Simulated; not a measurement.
A relaxation computed with an electronic-structure code, from input to last step.

```yaml
crystal:
  lattice:
    - [-1.6555, 2.763, 1.763]
    - [1.6555, -2.763, 1.763]
    - [1.6555, 2.763, -1.763]
  atoms:
    - { symbol: Hg, position: [0.0, 0.0, 0.0] }
    - { symbol: O, position: [0.67, 0.17, 0.5] }
basis:
  ecutwfc: 420
kpoints:
  mp_grid: { grid: [18, 18, 18] }
hamiltonian:
  xc: pbe
  dispersion: d3bj
scf:
  occupations: { method: gaussian, width: 0.1 }
output:
  forces: true
  stress: true
  eigenvalues: true
relax:
  adjacent_minimum: "off"
  f_tol: 0.01
  max_steps: 40
```

```bash
dft run input.yaml --threads 1 --pin off --max-ram 2560MiB --backend cpu --events-out ev --progress --plain --runs-dir out
```

The calculation used an electronic-structure code, DFT PBE+D3(BJ), scalar-relativistic, plane waves, PAW.

Of 5 frames 5 are shown, positions in Å and forces in eV/Å; the SCF threshold varies from step to step.

```xyz
2
Lattice="-1.6555 2.7630 1.7630 1.6555 -2.7630 1.7630 1.6555 2.7630 -1.7630" Properties=species:S:1:pos:R:3:forces:R:3 pbc="T T T" step=1 free_energy_over_end_meV_per_atom=282.98
Hg    0.0000    0.0000    0.0000    0.0000    0.0000    2.0841
O     0.0000    2.7630    0.5994    0.0000    0.0000   -2.0841
2
Lattice="-1.6555 2.7630 1.7630 1.6555 -2.7630 1.7630 1.6555 2.7630 -1.7630" Properties=species:S:1:pos:R:3:forces:R:3 pbc="T T T" step=2 free_energy_over_end_meV_per_atom=158.69
Hg    0.0000    0.0000    0.0686    0.0000    0.0000    1.5246
O     0.0000    2.7630    0.5308    0.0000    0.0000   -1.5252
2
Lattice="-1.6555 2.7630 1.7630 1.6555 -2.7630 1.7630 1.6555 2.7630 -1.7630" Properties=species:S:1:pos:R:3:forces:R:3 pbc="T T T" step=3 free_energy_over_end_meV_per_atom=3.60
Hg    0.0000    0.0000    0.2636    0.0000    0.0000    0.1995
O     0.0000    2.7630    0.3358    0.0000    0.0000   -0.1997
2
Lattice="-1.6555 2.7630 1.7630 1.6555 -2.7630 1.7630 1.6555 2.7630 -1.7630" Properties=species:S:1:pos:R:3:forces:R:3 pbc="T T T" step=4 free_energy_over_end_meV_per_atom=0.04
Hg    0.0000    0.0000    0.3033    0.0000    0.0000   -0.0203
O     0.0000    2.7630    0.2961    0.0000    0.0000    0.0201
2
Lattice="-1.6555 2.7630 1.7630 1.6555 -2.7630 1.7630 1.6555 2.7630 -1.7630" Properties=species:S:1:pos:R:3:forces:R:3 pbc="T T T" step=5 free_energy_over_end_meV_per_atom=0.00
Hg    0.0000    0.0000    0.2997    0.0000    0.0000    0.0000
O     0.0000    2.7630    0.2997    0.0000    0.0000    0.0001
```

It took 2.9 min on 1 thread of Arm Neoverse V2, on a shared host, peak memory 0.76 GiB.

Spin–orbit coupling is left out, which can shift energies with elements as heavy as these.